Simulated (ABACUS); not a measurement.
# LaTe (Fm-3m) in ABACUS: notebook

One crystal, LaTe, is run at these levels: PBE; tasks: equation of state.

All numbers are computed with ABACUS 3.10.1; they aren't measurements. Logs are shortened: lines on timing, memory, paths and dates and some standing lists are left out, and cuts for length are marked.

## (1) Starting point

It takes space group Fm-3m (No. 225, cubic). The conventional cell has a = 6.436 Å, b = 6.436 Å, c = 6.436 Å, α = 90.00°, β = 90.00°, γ = 90.00°. La (site symmetry m-3m) is surrounded by 6 Te at 3.22 Å. Around Te (site symmetry m-3m) lie 6 La at 3.22 Å.

## (2) Equation of state, PBE, 31.32 Å³/atom (volume scaled by 0.94)

Input file INPUT:

```
INPUT_PARAMETERS
suffix              LaTe
calculation         scf
basis_type          lcao
pseudo_dir          ./
orbital_dir         ./
symmetry            1
dft_functional      pbe
ecutwfc             111
pseudo_rcut         10
nspin               1
nbands              18
ks_solver           genelpa
smearing_method     fd
smearing_sigma      0.00367493
scf_thr             1e-07
scf_nmax            100
mixing_type         broyden
mixing_beta         0.7
cal_force           1
cal_stress          1
out_mul             1
```

Input file STRU:

```
ATOMIC_SPECIES
La 138.9055 La.upf
Te 127.6000 Te.upf

NUMERICAL_ORBITAL
La_confined-atom_8au_3s2p2d1f.orb
Te_confined-atom_8au_2s2p2d.orb

LATTICE_CONSTANT
1.8897261246

LATTICE_VECTORS
0.0000000000 3.1523080978 3.1523080978
3.1523080978 0.0000000000 3.1523080978
3.1523080978 3.1523080978 0.0000000000

ATOMIC_POSITIONS
Direct

La
0.0
1
0.0000000000 0.0000000000 0.0000000000 1 1 1

Te
0.0
1
0.5000000000 0.5000000000 0.5000000000 1 1 1
```

Input file KPT:

```
K_POINTS
0
Gamma
7 7 7 0 0 0
```

Potentials or basis: PseudoDojo NC SR 0.4.1 PBE standard, DZP LCAO (the cutoffs set its grid).

The run is started by

```console
$ OMP_NUM_THREADS=1 mpirun -np 4 abacus > log
```

running log:

```text
ABACUS v3.10.1

               Atomic-orbital Based Ab-initio Computation at UStc

 ------------------------------------------------------------------------------------

 READING GENERAL INFORMATION
                           global_out_dir = OUT.LaTe/
                           global_in_card = INPUT
                               pseudo_dir = ./
                              orbital_dir = ./
                                    DSIZE = 4
                                    GSIZE = 1

 READING UNITCELL INFORMATION
                                    ntype = 2
                  lattice constant (Bohr) = 1.88973
              lattice constant (Angstrom) = 1

 READING ATOM TYPE 1
                               atom label = La
                      L=0, number of zeta = 3
                      L=1, number of zeta = 2
                      L=2, number of zeta = 2
                      L=3, number of zeta = 1
             number of atom for this type = 1

 READING ATOM TYPE 2
                               atom label = Te
                      L=0, number of zeta = 2
                      L=1, number of zeta = 2
                      L=2, number of zeta = 2
             number of atom for this type = 1

                        TOTAL ATOM NUMBER = 2
DIRECT COORDINATES
    atom                   x                   y                   z     mag                  vx                  vy                  vz
taud_La1            0.0000000000        0.0000000000        0.0000000000  0.0000        0.0000000000        0.0000000000        0.0000000000
taud_Te1            0.5000000000        0.5000000000        0.5000000000  0.0000        0.0000000000        0.0000000000        0.0000000000

                          Volume (Bohr^3) = 422.778
                             Volume (A^3) = 62.6492

 Lattice vectors: (Cartesian coordinate: in unit of a_0)
                   +0            +3.15231            +3.15231
             +3.15231                  +0            +3.15231
             +3.15231            +3.15231                  +0
 Reciprocal vectors: (Cartesian coordinate: in unit of 2 pi/a_0)
            -0.158614           +0.158614           +0.158614
            +0.158614           -0.158614           +0.158614
            +0.158614           +0.158614           -0.158614
 The esolver type has been set to : ksdft_lcao

                PAO radial cut off (Bohr) = 10

 Read in pseudopotential file is La.upf
                     pseudopotential type = NC
          exchange-correlation functional = PBE
                 nonlocal core correction = 1
                        valence electrons = 11
                                     lmax = 3
                           number of zeta = 4
                     number of projectors = 8
                           L of projector = 0
                           L of projector = 0
                           L of projector = 1
                           L of projector = 1
                           L of projector = 2
                           L of projector = 2
                           L of projector = 3
                           L of projector = 3
                PAO radial cut off (Bohr) = 10

 Read in pseudopotential file is Te.upf
                     pseudopotential type = NC
          exchange-correlation functional = PBE
                 nonlocal core correction = 1
                        valence electrons = 16
                                     lmax = 2
                           number of zeta = 3
                     number of projectors = 6
                           L of projector = 0
                           L of projector = 0
                           L of projector = 1
                           L of projector = 1
                           L of projector = 2
                           L of projector = 2
     initial pseudo atomic orbital number = 19

 SETUP THE ELECTRONS NUMBER
            electron number of element La = 11
      total electron number of element La = 11
            electron number of element Te = 16
      total electron number of element Te = 16
            AUTOSET number of electrons:  = 27
                           occupied bands = 14
                                   NLOCAL = 44
                                   NBANDS = 18
                                   NBANDS = 18
                                   NLOCAL = 44

%%%%%%%%%%%%%%%%%%%%%%%%%%%%%%%%%%%%%%%%%%%%%%%%%%%%%%%%%%%%%%%%%%%%%%%%%%%%%%%%%%%%%%%%%%%%%%%%%%%%%%%%%%
 Warning: the number of valence electrons in pseudopotential > 3 for La: [Xe] 5d1 6s2
[... 63 lines left out ...]
               POINT GROUP IN SPACE GROUP = O_h

 SETUP K-POINTS
                                    nspin = 1
                   Input type of k points = Monkhorst-Pack(Gamma)
                                   nkstot = 343
                       right hand lattice = 1
(for reciprocal lattice: )
                             BRAVAIS TYPE = 2
                     BRAVAIS LATTICE NAME = 02. Cubic I (body-centered)
                                    ibrav = 2
                       right hand lattice = 1
(for k-lattice: )
                             BRAVAIS TYPE = 2
                     BRAVAIS LATTICE NAME = 02. Cubic I (body-centered)
                                    ibrav = 2
                       right hand lattice = 1
                        ROTATION MATRICES = 48
                               nkstot_ibz = 20
K-POINTS REDUCTION ACCORDING TO SYMMETRY
     IBZ    DIRECT_X    DIRECT_Y    DIRECT_Z  WEIGHT  ibz2bz
       1  0.00000000  0.00000000  0.00000000  0.0029       0
       2  0.14285714  0.14285714  0.14285714  0.0233       1
       3  0.28571429  0.28571429  0.28571429  0.0233       2
       4  0.42857143  0.42857143  0.42857143  0.0233       3
       5  0.14285714  0.14285714  0.00000000  0.0175       8
       6  0.28571429  0.14285714  0.28571429  0.0700       9
[... 12 lines left out ...]
      19 -0.42857143  0.42857143  0.14285714  0.0700      74
      20 -0.28571429  0.42857143  0.28571429  0.0700      75

                               nkstot now = 20
[... K-POINTS DIRECT COORDINATES: 20 rows ...]

           k-point number in this process = 20
       minimum distributed K point number = 20
[... stars of the k points ...]

[... K-POINTS CARTESIAN COORDINATES: 20 rows ...]

[... K-POINTS DIRECT COORDINATES: 20 rows ...]

 SETUP PLANE WAVES FOR WAVE FUNCTIONS
     energy cutoff for wavefunc (unit:Ry) = 111
              fft grid for wave functions = [ 60, 60, 60 ]
                    number of plane waves = 10177
                         number of sticks = 625

 PARALLEL PW FOR WAVE FUNCTIONS
     PROC   COLUMNS(POT)             PW
        1            156           2544
        2            156           2544
        3            156           2544
        4            157           2545
 --------------- sum -------------------
        4            625          10177

 SET NONLOCAL PSEUDOPOTENTIAL PROJECTORS
 SET NONLOCAL PSEUDOPOTENTIAL PROJECTORS
 max number of nonlocal projetors among all species is 8

 -------------------------------------------
 SELF-CONSISTENT
 -------------------------------------------

 SETUP SEARCHING RADIUS FOR PROGRAM TO SEARCH ADJACENT ATOMS
                  longest orb rcut (Bohr) = 8
   longest nonlocal projector rcut (Bohr) = 2.3
                     search radius (Bohr) = 20.6
              searching radius is (Bohr)) = 20.6
         searching radius unit is (Bohr)) = 1.89
                         PeriodicBoundary = 1
                        Radius(unit:lat0) = 10.9
                                   glayer = [ 4, 4, 4 ]
                             glayer_minus = [ 3, 3, 3 ]

Find the coordinate range of the input atom(unit:lat0).
                                  min_tau = [ -18.9, -18.9, -18.9 ]
                                  max_tau = [ 22.1, 22.1, 22.1 ]
                                BoxNumber = [ 7, 7, 7 ]

 SETUP EXTENDED REAL SPACE GRID FOR GRID INTEGRATION
                          real space grid = [ 60, 60, 60 ]
                 big cell numbers in grid = [ 20, 20, 20 ]
             meshcell numbers in big cell = [ 3, 3, 3 ]
                        extended fft grid = [ 24, 24, 24 ]
                dimension of extened grid = [ 69, 69, 69 ]
                            UnitCellTotal = 125
              Atom number in sub-FFT-grid = 2
    Local orbitals number in sub-FFT-grid = 44
                                ParaV.nnr = 22642
                                 init_chg = atomic

 LCAO ALGORITHM --------------- ION=   1  ELEC=   1--------------------------------

 Density error is 0.0253308117975
----------------------------------------------------------
     Energy           Rydberg                 eV
----------------------------------------------------------
 E_KohnSham     -280.1375328420      -3811.4666703134
 E_Harris       -279.8850174650      -3808.0310223531
 E_Fermi        0.9279150769         12.6249323065
----------------------------------------------------------
[... 80 lines left out ...]
 Density error is 5.03958336513e-09
----------------------------------------------------------
     Energy           Rydberg                 eV
----------------------------------------------------------
 E_KohnSham     -280.1392708528      -3811.4903171637
 E_KS(sigma->0) -280.1387881820      -3811.4837500897
 E_Harris       -280.1392707223      -3811.4903153874
 E_band         -18.2522217116       -248.3342164371
 E_one_elec     -97.8442882232       -1331.2398365895
 E_Hartree      61.2217553861        832.9647148126
 E_xc           -66.2386747808       -901.2234049873
 E_Ewald        -177.2770978932      -2411.9786562515
 E_entropy(-TS) -0.0009653417        -0.0131341480
 E_descf        0.0000000000         0.0000000000
 E_exx          0.0000000000         0.0000000000
 E_Fermi        0.9402576560         12.7928617096
----------------------------------------------------------

 charge density convergence is achieved
 final etot is -3811.4903172 eV
 EFERMI = 12.79286171 eV

 STATE ENERGY(eV) AND OCCUPATIONS    NSPIN == 1
 1/20 kpoint (Cartesian) = 0.0000 0.0000 0.0000 (2097 pws)
       1       -24.8122     0.00583090
       2       -24.8122     0.00583090
       3       -24.7787     0.00583090
       4       -24.7787     0.00583090
       5       -24.7787     0.00583090
       6       -20.5761     0.00583090
[... 98 lines left out ...]
       5       -24.7782       0.139942
       6       -20.5564       0.139942
[... 10 lines left out ...]
      17        13.9973    4.83747e-12
      18        14.1592    1.89694e-13

[... levels at 14 further k points ...]

 correction force for each atom along direction 1 is -1.81459e-14
 correction force for each atom along direction 2 is -4.33671e-14
 correction force for each atom along direction 3 is -2.12510e-14
------------------------------------------------------------------------------------------
 TOTAL-FORCE (eV/Angstrom)
------------------------------------------------------------------------------------------
                       La1         0.0000000000         0.0000000000         0.0000000000
                       Te1         0.0000000000         0.0000000000         0.0000000000
------------------------------------------------------------------------------------------

----------------------------------------------------------------
 TOTAL-STRESS (KBAR)
----------------------------------------------------------------
        65.4238076295         0.0000000000         0.0000000000
         0.0000000000        65.4238076295        -0.0000000000
        -0.0000000000         0.0000000000        65.4238076295
----------------------------------------------------------------
 TOTAL-PRESSURE: 65.423808 KBAR

 --------------------------------------------
 !FINAL_ETOT_IS -3811.4903171636660772 eV
 --------------------------------------------
```

It took 8.2 s on 4 MPI ranks of Intel Xeon Platinum 8375C at 2.90GHz (Ice Lake), shared host; peak memory 0.48 GiB.

What came out:

```yaml
Free_energy: -3811.4903 eV
Pressure: 6.5 GPa
Band_gap_on_the_k_mesh: none (metal or under the smearing width)
Mulliken_charges: La +0.54; Te -0.54 e
```

Caveat: the atomic orbitals were generated for these runs and aren't a published set; Mulliken charges move with the basis; the basis of atomic orbitals isn't converged, which shifts pressures, moduli and gaps.

## (3) Equation of state, PBE, 31.99 Å³/atom (volume scaled by 0.96)

INPUT is that of step 2.

STRU, as its differences from that of step 2:

```diff
@@ -12,5 +12,5 @@
 LATTICE_VECTORS
-0.0000000000 3.1523080978 3.1523080978
-3.1523080978 0.0000000000 3.1523080978
-3.1523080978 3.1523080978 0.0000000000
+0.0000000000 3.1745081821 3.1745081821
+3.1745081821 0.0000000000 3.1745081821
+3.1745081821 3.1745081821 0.0000000000
```

KPT is that of step 2.

Potentials or basis: PseudoDojo NC SR 0.4.1 PBE standard, DZP LCAO (the cutoffs set its grid).

The run is started by

```console
$ OMP_NUM_THREADS=1 mpirun -np 4 abacus > log
```

It took 7.9 s on 4 MPI ranks of Intel Xeon Platinum 8375C at 2.90GHz (Ice Lake), shared host; peak memory 0.48 GiB.

The run converged. Its results:

```
Free energy            : -3811.5376 eV
Pressure               : 4.9 GPa
Band gap on the k mesh : none (metal or under the smearing width)
Mulliken charges       : La +0.57; Te -0.57 e
```

Caveat: the atomic orbitals were generated for these runs and aren't a published set; Mulliken charges move with the basis; the basis of atomic orbitals isn't converged, which shifts pressures, moduli and gaps.

## (4) Equation of state, PBE, 32.66 Å³/atom (volume scaled by 0.98)

INPUT is that of step 3.

STRU, as its differences from that of step 3:

```diff
@@ -12,5 +12,5 @@
 LATTICE_VECTORS
-0.0000000000 3.1745081821 3.1745081821
-3.1745081821 0.0000000000 3.1745081821
-3.1745081821 3.1745081821 0.0000000000
+0.0000000000 3.1964020338 3.1964020338
+3.1964020338 0.0000000000 3.1964020338
+3.1964020338 3.1964020338 0.0000000000
```

KPT is that of step 3.

The run is started by

```console
$ OMP_NUM_THREADS=1 mpirun -np 4 abacus > log
```

Run time: 7.4 s. Hardware: 4 MPI ranks of Intel Xeon Platinum 8375C at 2.90GHz (Ice Lake), shared host; peak memory 0.48 GiB.

The run converged. Its results:

* Free energy: -3811.5721 eV
* Pressure: 3.4 GPa
* Band gap on the k mesh: none (metal or under the smearing width)
* Mulliken charges: La +0.60; Te -0.60 e

Caveat: the atomic orbitals were generated for these runs and aren't a published set; Mulliken charges move with the basis; the basis of atomic orbitals isn't converged, which shifts pressures, moduli and gaps.

## (5) Equation of state, PBE, 33.32 Å³/atom

INPUT is that of step 4.

STRU, as its differences from that of step 4:

```diff
@@ -12,5 +12,5 @@
 LATTICE_VECTORS
-0.0000000000 3.1964020338 3.1964020338
-3.1964020338 0.0000000000 3.1964020338
-3.1964020338 3.1964020338 0.0000000000
+0.0000000000 3.2180000000 3.2180000000
+3.2180000000 0.0000000000 3.2180000000
+3.2180000000 3.2180000000 0.0000000000
```

KPT is that of step 4.

The run is started by

```console
$ OMP_NUM_THREADS=1 mpirun -np 4 abacus > log
```

Run time: 7.3 s. Hardware: 4 MPI ranks of Intel Xeon Platinum 8375C at 2.90GHz (Ice Lake), shared host; peak memory 0.48 GiB.

It converged, with:

```yaml
Free_energy: -3811.5949 eV
Pressure: 2.1 GPa
Band_gap_on_the_k_mesh: none (metal or under the smearing width)
Mulliken_charges: La +0.63; Te -0.63 e
```

Caveat: the atomic orbitals were generated for these runs and aren't a published set; Mulliken charges move with the basis; the basis of atomic orbitals isn't converged, which shifts pressures, moduli and gaps.

## (6) Equation of state, PBE, 33.99 Å³/atom (volume scaled by 1.02)

INPUT is that of step 5.

STRU, as its differences from that of step 5:

```diff
@@ -12,5 +12,5 @@
 LATTICE_VECTORS
-0.0000000000 3.2180000000 3.2180000000
-3.2180000000 0.0000000000 3.2180000000
-3.2180000000 3.2180000000 0.0000000000
+0.0000000000 3.2393118794 3.2393118794
+3.2393118794 0.0000000000 3.2393118794
+3.2393118794 3.2393118794 0.0000000000
```

KPT is that of step 5.

Potentials or basis: PseudoDojo NC SR 0.4.1 PBE standard, DZP LCAO (the cutoffs set its grid).

The run is started by

```console
$ OMP_NUM_THREADS=1 mpirun -np 4 abacus > log
```

It took 7.1 s on 4 MPI ranks of Intel Xeon Platinum 8375C at 2.90GHz (Ice Lake), shared host; peak memory 0.48 GiB.

Results (log left out):

| Item | Value |
| --- | --- |
| Free energy | -3811.6069 eV |
| Pressure | 0.9 GPa |
| Band gap on the k mesh | none (metal or under the smearing width) |
| Mulliken charges | La +0.66; Te -0.66 e |

Caveat: the atomic orbitals were generated for these runs and aren't a published set; Mulliken charges move with the basis; the basis of atomic orbitals isn't converged, which shifts pressures, moduli and gaps.

## (7) Equation of state, PBE, 34.66 Å³/atom (volume scaled by 1.04)

INPUT is that of step 6.

STRU, as its differences from that of step 6:

```diff
@@ -12,5 +12,5 @@
 LATTICE_VECTORS
-0.0000000000 3.2393118794 3.2393118794
-3.2393118794 0.0000000000 3.2393118794
-3.2393118794 3.2393118794 0.0000000000
+0.0000000000 3.2603469615 3.2603469615
+3.2603469615 0.0000000000 3.2603469615
+3.2603469615 3.2603469615 0.0000000000
```

KPT is that of step 6.

The run is started by

```console
$ OMP_NUM_THREADS=1 mpirun -np 4 abacus > log
```

Run time: 6.7 s. Hardware: 4 MPI ranks of Intel Xeon Platinum 8375C at 2.90GHz (Ice Lake), shared host; peak memory 0.52 GiB.

Results (log left out):

```yaml
Free_energy: -3811.6096 eV
Pressure: -0.2 GPa
Band_gap_on_the_k_mesh: none (metal or under the smearing width)
Mulliken_charges: La +0.69; Te -0.69 e
```

Caveat: the atomic orbitals were generated for these runs and aren't a published set; Mulliken charges move with the basis; the basis of atomic orbitals isn't converged, which shifts pressures, moduli and gaps.

## (8) Equation of state, PBE, 35.32 Å³/atom (volume scaled by 1.06)

INPUT is that of step 7.

STRU, as its differences from that of step 7:

```diff
@@ -12,5 +12,5 @@
 LATTICE_VECTORS
-0.0000000000 3.2603469615 3.2603469615
-3.2603469615 0.0000000000 3.2603469615
-3.2603469615 3.2603469615 0.0000000000
+0.0000000000 3.2811140626 3.2811140626
+3.2811140626 0.0000000000 3.2811140626
+3.2811140626 3.2811140626 0.0000000000
```

KPT is that of step 7.

The run is started by

```console
$ OMP_NUM_THREADS=1 mpirun -np 4 abacus > log
```

It took 6.5 s on 4 MPI ranks of Intel Xeon Platinum 8375C at 2.90GHz (Ice Lake), shared host; peak memory 0.48 GiB.

It converged, with:

```yaml
Free_energy: -3811.6039 eV
Pressure: -1.2 GPa
Band_gap_on_the_k_mesh: none (metal or under the smearing width)
Mulliken_charges: La +0.72; Te -0.72 e
```

Caveat: the atomic orbitals were generated for these runs and aren't a published set; Mulliken charges move with the basis; the basis of atomic orbitals isn't converged, which shifts pressures, moduli and gaps.

## (9) Equation of state, PBE

Potentials or basis: PseudoDojo NC SR 0.4.1 PBE standard, DZP LCAO (the cutoffs set its grid).

No new run: the results of the series are fitted here.

What came out:

```yaml
Equilibrium_volume: 34.53 Å³/atom
Bulk_modulus: 54 GPa
Pressure_derivative_of_the_bulk_modulus: "4.5 (rough: it moves with the points fitted)"
```

Energy against volume, from the lowest point:
```csv
volume (Å³/atom),energy (meV/atom)
31.325,59.62
31.991,35.99
32.658,18.74
33.324,7.32
33.991,1.34
34.657,0.00
35.324,2.83
```

Caveat: the atomic orbitals were generated for these runs and aren't a published set; the basis of atomic orbitals isn't converged, which shifts pressures, moduli and gaps.
